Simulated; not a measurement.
Runs of the program on TiB2. The structure is hexagonal, space group P6/mmm (No. 191). Conventional cell: a = 3.029 Å, b = 3.029 Å, c = 3.228 Å, α = 90.00°, β = 90.00°, γ = 120.00°. Ti (site symmetry 6/mmm) is surrounded by 12 B at 2.38 Å. Around B (site symmetry -6m2) lie 3 B at 1.75 Å.

| task | level | cutoff (eV) | pressure (GPa) | V0 of scaled cells (Å³/atom) | B0 (GPa) |
| --- | --- | --- | --- | --- | --- |
| band structure | r2SCAN | 281 | -1.2 | - | - |
| equation of state | r2SCAN | - | - | 8.51 | (b) |
| band structure | PBEsol | 282 | (a) | - | - |
| band structure | LDA | 285 | -11.2 | - | - |
| equation of state | LDA | - | - | 8.19 | 281 |

Alike in all rows: potentials or basis all-electron LAPW, scalar-relativistic; no spin polarisation; cell as given; k mesh 10 × 10 × 8; smearing fermi-dirac 0.05 eV; basis error allowed 0.002 eV/atom.

Fill in the values left out.

(a) -5.1; (b) 263.

Caveats: the cell was scaled at fixed shape and fractional positions, which overstates the stiffness of a crystal with free parameters, most of all of layers and chains (some runs).

Run times: 5 timed runs behind this (inputs of 3 atoms) took 4.3 to 31 s of wall time each (median 5.2 s), on 2 threads of Arm Neoverse V2 or Intel Xeon Platinum 8375C (Ice Lake). The hosts were shared with other jobs. The program was a development build.
